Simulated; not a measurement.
## What strain does to CaGaSiH (P3m1)

CaGaSiH (started from an entry of an open crystallographic database) with hydrogen sites as listed, relaxed with r2SCAN. The symmetry is P3m1 (No. 156, trigonal); conventional cell a = 4.068 Å, c = 4.751 Å, 17.02 Å³ an atom. Ca has 3 H at 2.38 Å and 6 Si at 3.14–3.56 Å; Ga has 1 H at 1.73 Å and 3 Si at 2.42 Å; Si has 3 Ga at 2.42 Å and 6 Ca at 3.14–3.56 Å; H has 1 Ga at 1.73 Å and 3 Ca at 2.38 Å.

The axes x, y and z are those of this cell:
```xyz
4
Lattice="4.0680 0.0000 0.0000 -2.0340 3.5230 0.0000 0.0000 0.0000 4.7509" Properties=species:S:1:pos:R:3 pbc="T T T"
Ca    0.0000    2.3486   -0.0013
Ga    0.0000    0.0000    2.6461
Si    2.0340    1.1743    2.0786
H     0.0000    0.0000    4.3769
```

Unstrained: The r2SCAN gap is indirect, 0.486 eV (A to M), below the direct gap of 1.538 eV at M. With HSE06 the valence top lies at A and the conduction bottom at M, 0.748 eV higher; the smallest vertical gap, at M, is 1.820 eV. Meshes: r2SCAN 12×12×6, HSE06 6×6×4. Strains are changes of length per length, and xy shears are angles. After each strain the atoms were relaxed again with r2SCAN in this cell and within any symmetry left, so distortions that break it or need a larger cell weren't tested; points keep the names that they have in the unstrained zone. (Simulation; spin polarisation is off.)

Changes of the least gap in eV (an overlap counts as a negative gap):

| strain | volume change (%) | space group | r2SCAN | HSE06 | energy rise, r2SCAN (meV/atom) |
| --- | --- | --- | --- | --- | --- |
| xy shear, engineering strain (angle) +5.99 % | -0.1 | P1 | -0.222 | -0.232 | 11.6 |
| biaxial -5.83 % in x and y, z held | -11.3 | P3m1 | -0.225 | -0.211 | 87.2 |
| epitaxial -4.84 % in the xy plane, free normal strain +3.15 % | -6.6 | P3m1 | -0.198 | -0.172 | 54.1 |
| isotropic +0.57 % on every length | +1.7 | P3m1 | +0.015 | +0.017 | 1.0 |

Xy shear, engineering strain (angle) +5.99 %. HSE06: the gap goes from 0.748 to 0.515 eV (-0.232 eV); the M points, equivalent before, split by 373 meV, and the conduction bottom lies at those like (1/2, 1/2, 0); the edges go from A → M to (-0.010, 0.013, 0.484) → M. Stress change with r2SCAN, compression positive: xx +0.29, yy +0.24, zz +0.13, xy -3.65, xz +0.74, yz -0.10 GPa.

Biaxial -5.83 % in x and y, z held. HSE06: the gap goes from 0.748 to 0.536 eV (-0.211 eV). Stress change with r2SCAN, compression positive: xx +16.20, yy +16.20, zz +3.68 GPa.

Epitaxial -4.84 % in the xy plane, free normal strain +3.15 %. HSE06: the gap goes from 0.748 to 0.576 eV (-0.172 eV). Stress change with r2SCAN, compression positive: xx +11.48, yy +11.48, zz -0.12 GPa.

Isotropic +0.57 % on every length. HSE06: the gap goes from 0.748 to 0.764 eV (+0.017 eV). Stress change with r2SCAN, compression positive: xx -1.27, yy -1.27, zz -0.68 GPa. For HSE06, dE_g/d ln V = 1.0 eV over this step.

Spin-orbit coupling is left out.

Where an edge lies off the special points, it is a point of the mesh or the k point where a search put PBE's edge or least direct gap, reused for the other functionals, whose own edges may lie a little apart.

Coordinates of k points refer to the reciprocal vectors of the primitive cell of the runs.

The meshes of the hybrids are coarse, so their gaps aren't converged to the digits shown.

Wall times with 4 atoms in the input: r2SCAN single point (5 runs), 16 to 76 s each; HSE06 single point (5 runs), 73 s to 3.6 min each. They ran on 4 threads of Arm Neoverse N1. Launch command: `dft run input.yaml --threads 4 --pin off --max-ram 4608MiB --backend cpu --events-out ev --progress --plain --runs-dir out`. The times give a sense of scale, and aren't a controlled comparison. The hosts were shared, so the times are rough. The program was a development build.
